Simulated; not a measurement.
MgPd₃: computed properties

Computed with DFT PBE, scalar-relativistic, plane waves, PAW.

Plane waves to 420 eV, a k mesh through Γ of 10×10×10 on the computed 4-atom cell and Gaussian smearing (0.10 eV); no spin polarisation.

The structure is relaxed at this level of theory with its symmetry kept. Whether it is the stable form of this composition wasn't checked.

The structure is cubic, space group Pm-3m (No. 221). The conventional cell has a = 3.970 Å, b = 3.970 Å, c = 3.970 Å, α = 90.00°, β = 90.00°, γ = 90.00°. Around Mg (site symmetry m-3m) lie 12 Pd at 2.81 Å. Pd (site symmetry 4/mmm) is surrounded by 4 Mg at 2.81 Å and 8 Pd at 2.81 Å.

- Volume per atom: 15.64 Å³
- Formation energy from the elements' standard states (uncorrected): -0.472 eV/atom
- Kohn–Sham band gap: none (metal)
- Density of states at the Fermi level: 4.01 states/eV per cell
- Löwdin character within 0.5 eV of the Fermi level: Pd 4d 74 %, Mg 3s 9 %, unprojected 18 %
- Bader charges (e): Mg (1 in the cell) 1.58, Pd (3 in the cell) -0.53

Run times: 3 timed runs behind this took 4.8 to 18 s of wall time each, on one thread (processor not recorded). Of these: PBE single point, 18 s. Launch command of the longest: `dft run input.yaml --threads 1 --pin off --max-ram 2560MiB --backend cpu --events-out ev --progress --plain --runs-dir out`. The program was a development build.
